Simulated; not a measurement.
**AgSbTe$_{2}$: computed DOS**

```cif
data_structure
_symmetry_space_group_name_H-M 'P4/mmm'
_symmetry_Int_Tables_number 123
_cell_length_a 4.2898
_cell_length_b 4.2898
_cell_length_c 6.0667
_cell_angle_alpha 90.000
_cell_angle_beta 90.000
_cell_angle_gamma 90.000
_cell_volume 111.64
loop_
_atom_site_label
_atom_site_type_symbol
_atom_site_symmetry_multiplicity
_atom_site_Wyckoff_symbol
_atom_site_fract_x
_atom_site_fract_y
_atom_site_fract_z
_atom_site_occupancy
Ag1 Ag 1 c 0.50000 0.50000 0.00000 1
Sb1 Sb 1 b 0.00000 0.00000 0.50000 1
Te1 Te 1 a 0.00000 0.00000 0.00000 1
Te2 Te 1 d 0.50000 0.50000 0.50000 1
```

The runs use the primitive cell with vectors (4.290, 0.000, 0.000), (0.000, 4.290, 0.000), (0.000, 0.000, 6.067) Å, to which the k mesh refers.

Structure: COD 4111783, as refined from experiment and not relaxed.

No spin–orbit coupling, which matters for the heavy atoms here.

The calculation used DFT, PBE, all-electron LAPW, scalar-relativistic.

The runs use a Γ-centred 10×10×7 k mesh, Fermi–Dirac smearing of 0.05 eV, basis error target 1 meV/atom, no spin polarisation.

States per eV and cell, averaged over 0.4 eV, from -12.6 to 5.2 eV, with energies (bin centres) from the Fermi level; empty bins are left out. The partial columns, the largest 4 alone, are projections on Löwdin-orthogonalised atomic shells (those that the program's projection atoms carry: the occupied ones and, for some elements, an empty d or f shell; other empty shells have no column), summed over atoms of an element. Weights on diffuse s and p shells depend on that basis and aren't pure angular character.

```
E (eV)  total  Te 5p  Ag 4d  Sb 5p  Te 5s
 -12.5   0.99   0.05   0.00   0.07   0.58
 -12.1   1.13   0.06   0.00   0.11   0.71
 -11.7   1.46   0.04   0.01   0.17   1.04
 -11.3   2.94   0.06   0.04   0.21   2.35
 -10.9   2.86   0.02   0.06   0.20   2.45
 -10.1   0.10   0.03   0.00   0.00   0.01
  -9.7   0.61   0.13   0.00   0.02   0.08
  -9.3   1.09   0.20   0.01   0.03   0.20
  -8.9   1.35   0.21   0.01   0.04   0.33
  -8.5   1.01   0.14   0.01   0.03   0.24
  -8.1   0.44   0.06   0.00   0.02   0.11
  -7.7   0.30   0.04   0.00   0.01   0.08
  -7.3   0.09   0.01   0.00   0.00   0.02
  -5.7   0.41   0.21   0.02   0.17   0.00
  -5.3   1.30   0.67   0.12   0.46   0.01
  -4.9   5.01   2.22   1.58   0.79   0.07
  -4.5   6.91   1.87   4.30   0.51   0.05
  -4.1   9.89   1.20   8.14   0.33   0.05
  -3.7   7.76   1.00   6.05   0.50   0.07
  -3.3   4.34   1.38   2.01   0.60   0.10
  -2.9   3.17   1.59   0.68   0.55   0.09
  -2.5   2.40   1.45   0.32   0.39   0.06
  -2.1   2.51   1.67   0.24   0.34   0.05
  -1.7   2.73   1.79   0.26   0.36   0.05
  -1.3   2.96   1.94   0.24   0.45   0.06
  -0.9   2.11   1.51   0.21   0.19   0.03
  -0.5   2.34   1.49   0.25   0.40   0.06
  -0.1   1.30   0.67   0.12   0.38   0.05
   0.3   1.80   0.76   0.09   0.70   0.07
   0.7   1.61   0.61   0.05   0.68   0.06
   1.1   1.38   0.50   0.03   0.54   0.04
   1.5   1.58   0.51   0.01   0.54   0.06
   1.9   1.23   0.42   0.01   0.49   0.04
   2.3   1.35   0.45   0.01   0.50   0.05
   2.7   1.81   0.54   0.01   0.46   0.06
   3.1   2.22   0.63   0.01   0.56   0.05
   3.5   3.48   0.92   0.01   0.80   0.05
   3.9   2.92   0.76   0.01   0.74   0.03
   4.3   1.88   0.34   0.00   0.36   0.00
   4.7   2.46   0.32   0.01   0.32   0.00
   5.1   2.78   0.31   0.01   0.27   0.01
```

Task: Where is the centre of the filled Ag 4d states between -14 eV and the top of the filled states?

Result: -3.88 eV from the Fermi level.

Time and hardware: the run behind this (4 atoms in its input) took 2.5 min of wall time on one thread of Arm Neoverse V1. The command was `dft run input.yaml --threads 1 --pin off --max-ram 3072MiB --backend cpu --events-out ev --progress --plain --runs-dir out`. The host was shared, and the program was a development build.
